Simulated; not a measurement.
The system is Y2C.

```
Y C
1.0
     1.81242    1.04640    5.98800
    -1.81242    1.04640    5.98800
     0.00000   -2.09280    5.98800
Y C
2 1
Direct
  0.74207 0.74207 0.74207
  0.25793 0.25793 0.25793
  0.00000 0.00000 0.00000
```

Base run:

| Item | Value |
| --- | --- |
| Program | unnamed code |
| Functional | r2SCAN0 form with a typed share of exact exchange |
| Potentials or basis | built-in PAW |
| Cutoff | 500 eV (not typed: the program's choice for these potentials) |
| k mesh | 5 × 5 × 5 |
| Occupations | fermi-dirac, width 0.05 eV |
| Spin | no spin polarisation |

Its results: band gap on the k mesh 0.42 eV, indirect (least direct gap 0.86 eV); pressure 0.8 GPa; largest force 0.250 eV/Å.

Question: After a change of settings the same cell gave: band gap on the k mesh none (metal or under the smearing width); pressure 0.2 GPa; largest force 0.357 eV/Å. Which change was it?
A. share of exact exchange from 0.15 to 0.35
B. functional from r2SCAN0 form with a typed share of exact exchange to r2SCAN0; share of exact exchange from 0.15 to 0.25
C. share of exact exchange from 0.15 to 0
D. share of exact exchange from 0.15 to 0.5

Answer: C.

Caveats: some runs use coarse meshes; the PAW data sets come from PBE, with cores solved anew for the run's functional, which leaves a small shift of forces and pressure; odd divisions of the mesh miss points on the zone boundary, where band edges often lie, so the gap on the mesh can be too wide (some runs); the thresholds are loose for stress (some runs).

Run times: 6 timed runs behind this (inputs of 3 atoms) took 2.9 to 77 s of wall time each (median 75 s), on 2 threads of Arm Neoverse V1. Among them: r2SCAN0 single point, 74 s. Launch command: `dft run input.yaml --threads 2 --pin off --max-ram 5632MiB --backend cpu --events-out ev --progress --plain --runs-dir out`. The hosts were shared, so the times are rough. The program was a development build.
